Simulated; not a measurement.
The system is WO3.

```xyz
12
Lattice="7.2980 0.0000 0.0000 -3.6490 6.3203 0.0000 0.0000 0.0000 3.8990" Properties=species:S:1:pos:R:3 pbc="T T T"
W    -1.8245    3.1601    0.0000
W     1.8245    3.1601    0.0000
W     3.6490    0.0000    0.0000
O     2.3208    1.3399    0.0000
O    -1.3282    4.9804    0.0000
O     3.6490    3.6405    0.0000
O     1.3282    4.9804    0.0000
O     4.9772    1.3399    0.0000
O     0.0000    2.6798    0.0000
O    -1.8245    3.1601    1.9495
O     1.8245    3.1601    1.9495
O     3.6490    0.0000    1.9495
```

* Program: an electronic-structure code
* Task: relaxation of cell and atoms
* Functional: PBE
* Dispersion: D4
* Potentials or basis: built-in PAW
* Cutoff: 420 eV (not typed: the program's choice for these potentials)
* k mesh: 4 × 4 × 7
* Occupations: fermi-dirac, width 0.05 eV
* Spin: no spin polarisation

At the start: volume 14.99 Å³/atom.

Problem. How do energy, volume and symmetry change on relaxing?

Solution. It ends after 7 steps and the volume is 15.14 Å³/atom (+1.0 %); space group P6/mmm (No. 191, to 0.05 Å).

Step by step:
| step | energy change (eV) | largest force (eV/Å) | volume (Å³) |
| --- | --- | --- | --- |
| 1 | 0.0000 | 0.0585 | 179.84 |
| 2 | -0.2556 | 0.0669 | 181.72 |
| 3 | -0.2582 | 0.0019 | 181.48 |
| 4 | -0.2579 | 0.0008 | 181.56 |
| 5 | -0.2695 | 0.0010 | 181.56 |
| 6 | -0.2692 | 0.0000 | 181.67 |
| 7 | -0.2696 | 0.0000 | 181.67 |

Final structure:
```
CELL_PARAMETERS angstrom
7.41648 0.00000 0.00000
-3.70824 6.42286 0.00000
0.00000 0.00000 3.81373
ATOMIC_POSITIONS crystal
W 0.00000 0.50000 0.00000
W 0.50000 0.50000 0.00000
W 0.50000 0.00000 0.00000
O 0.42815 0.21408 0.00000
O 0.21408 0.78592 0.00000
O 0.78592 0.57185 0.00000
O 0.57185 0.78592 0.00000
O 0.78592 0.21408 0.00000
O 0.21408 0.42815 0.00000
O 0.00000 0.50000 0.50000
O 0.50000 0.50000 0.50000
O 0.50000 0.00000 0.50000
```

Caveat: the plane-wave basis is chosen anew once the cell has moved, so the energies of steps on either side of that aren't comparable; the pressure holds a Pulay correction of +0.6 GPa for the finite cutoff.

The PBE+D4 cell relaxation behind this (12 atoms in its input) took 21 s of wall time on 4 threads of Arm Neoverse V2, with a peak memory of 0.56 GiB. The command was `dft run input.yaml --threads 4 --pin off --max-ram 11264MiB --backend cpu --events-out ev --progress --plain --runs-dir out`. The host was shared with other jobs. The program was a development build.
